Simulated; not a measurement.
**Bands of BaTiO₃**

```
CELL_PARAMETERS angstrom
2.84826 1.64444 2.33556
-2.84826 1.64444 2.33556
0.00000 -3.28888 2.33556
ATOMIC_POSITIONS crystal
Ba 0.00015 0.00015 0.00015
Ti 0.51334 0.51334 0.51334
O 0.48895 0.97972 0.48895
O 0.48895 0.48895 0.97972
O 0.97972 0.48895 0.48895
```

Atoms are numbered in the order listed.

Structure from Materials Project entry mp-5020 (possibly hypothetical), not relaxed further.

No spin–orbit coupling, which matters for the heavy atoms here.

Method: DFT, r2SCAN, all-electron LAPW, scalar-relativistic.

Numerical set-up: a Γ-centred 6×6×6 k mesh, Fermi–Dirac smearing of 0.01 eV, basis error target 0.5 meV/atom, no spin polarisation.

Points in fractions of the reciprocal vectors of this cell: Γ (0, 0, 0), T (0.5, 0.5, 0.5), H2 (0.503, 0.497, 0.5), H0 (0.5, -0.497, 0.497), L (0.5, 0, 0), S0 (0.499, -0.499, 0), S2 (0.501, 0, 0.499), F (0.5, 0, 0.5). The path joins them by straight lines in the order Γ–T–H2–H0–L–Γ–S0–S2–F; legs that retrace an earlier one aren't tabulated. Energies are in eV from the top of the valence band.

Q: List the levels at Γ between -8 and 5.5 eV.

A: -2.25 (×2), -2.25, -1.32 (×2), -1.08, -0.51, -0.40 (×2), 2.75 (×2), 2.88, 4.71 (×2).

Q: List the levels at S2 between -8 and 5.5 eV.

A: -4.16, -3.86, -3.68, -2.59, -2.58, -1.65, -0.88, -0.84, -0.05, 4.14, 4.14, 4.50, 5.30.

Q: List the levels at H2 between -8 and 5.5 eV.

A: -4.32, -3.68 (×2), -2.36 (×2), -2.31, -0.02 (×2), 0.00, 4.60, 4.75 (×2).

Q: What is the band gap?

A: 2.75 eV, indirect from T (0.5, 0.5, 0.5) to Γ.

Time and hardware: the run behind this (5 atoms in its input) took 1.8 min of wall time on 2 threads (processor not recorded). Command: `dft run input.yaml --threads 2 --pin off --max-ram 6144MiB --backend cpu --events-out ev --progress --plain --runs-dir out`. The program was a development build.
